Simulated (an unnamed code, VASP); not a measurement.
Given: the input of a run of the unnamed code on PtSe2 (Sudovikovite).

input.yaml

```yaml
crystal:
  lattice:
    - [3.7730056198, 0.0, 0.0]
    - [-1.8865028099, 3.2675187154, 0.0]
    - [0.0, 0.0, 5.1286129021]
  atoms:
    - { symbol: Pt, position: [0.0, 0.0, 0.0] }
    - { symbol: Se, position: [0.6666666667, 0.3333333333, 0.75] }
    - { symbol: Se, position: [0.3333333333, 0.6666666667, 0.25] }
hamiltonian:
  xc: blyp
  pseudopotentials: { kind: paw }
  dispersion: d4
kpoints:
  mp_grid: { grid: [8, 8, 5] }
scf:
  occupations: { method: fermi_dirac, width: 0.05 }
output:
  forces: true
  stress: true
  eigenvalues: true
```

Potentials or basis: unnamed-code PAW.

Run with:

```console
$ dft run input.yaml --threads 2 --pin off --max-ram 5120MiB --backend cpu --events-out ev --progress --plain --runs-dir out
```

Problem. Set up the same calculation for VASP 6.6.1. Potentials there: VASP PAW PBE potentials, release 64 (Pt, Se).

Solution. As run (the cutoff follows the program's own potentials):

The input INCAR:

```
PREC     = Accurate       # precision mode
ENCUT    = 520            # plane-wave cutoff, eV
EDIFF    = 1E-6           # SCF threshold, eV
ISMEAR   = -1             # smearing method
SIGMA    = 0.05           # smearing width, eV
LREAL    = F              # projectors in reciprocal space
LASPH    = T              # aspherical terms in the spheres
NELM     = 100            # most SCF steps
ALGO     = Normal         # electronic algorithm
ISIF     = 2              # what is computed and relaxed
LWAVE    = F              # write WAVECAR
LCHARG   = F              # write CHGCAR
GGA      = B5             # functional
ALDAX    = 1.0          
AGGAX    = 1.0          
AGGAC    = 1.0          
ALDAC    = 0.0          
IVDW     = 13             # dispersion correction
VDW_S6   = 1.0          
VDW_S8   = 2.34076671   
VDW_A1   = 0.44488865   
VDW_A2   = 4.0933009    
NBANDS   = 18             # bands
```

File KPOINTS:

```
Automatic mesh
0
Gamma
  8 8 5
```

Contents of POSCAR:

```
PtSe2
1.0
    3.7730056198      0.0000000000      0.0000000000
   -1.8865028099      3.2675187154      0.0000000000
    0.0000000000      0.0000000000      5.1286129021
Pt Se
1 2
Direct
    0.0000000000      0.0000000000      0.0000000000
    0.6666666667      0.3333333333      0.7500000000
    0.3333333333      0.6666666667      0.2500000000
```

Potentials or basis: VASP PAW PBE potentials, release 64 (Pt, Se).

Launch:

```console
$ cat potpaw_PBE.64/Pt/POTCAR potpaw_PBE.64/Se/POTCAR > POTCAR
$ mpirun -np 1 vasp_std > vasp.out
```

Both were run:

|  | VASP | unnamed code | unnamed code less VASP |
| --- | --- | --- | --- |
| gap on the k mesh at the Fermi level (eV) | none | none | - |
| pressure (GPa) | 2.5 | 1.9 | -0.58 |
| largest component of the traceless stress (GPa) | 0.76 | 0.61 | -0.153 |
| rms of the force components (eV/Å) | 0.324 | 0.294 | -0.0302 |
| dispersion energy (meV/atom) | -928.2 | -928.4 | -0.16 |

Atom by atom the forces differ by 0.030 eV/Å (rms over components). A gap of «none» marks a metal or a gap that the smearing closes. The two sets of potentials don't hold the same shells in valence.

Caveats: pairwise dispersion overbinds metals, which lowers pressure and volume; the PAW data sets were made with another functional, which shifts forces and pressure a little (VASP); the PAW data sets come from PBE, with cores solved anew for the run's functional, which leaves a small shift of forces and pressure (unnamed code). Spin-orbit coupling is left out, which matters for the levels of Pt.

Run times:

|  | unnamed code | VASP |
| --- | --- | --- |
| wall time | 2.1 s | not given |
| run on | 2 threads | 1 core |
| processor | Intel Xeon at 2.6 GHz (Ice Lake) | Intel Xeon 6975P-C (Granite Rapids) |
| launch command | `dft run input.yaml --threads 2 --pin off --max-ram 5120MiB --backend cpu --events-out ev --progress --plain --runs-dir out` | `mpirun -np 1 vasp_std > vasp.out` |

Each time is that of a single run on a shared host, so it is rough. A run may also have computed things that aren't shown. The unnamed code was a development build. These times show the scale of the cost.
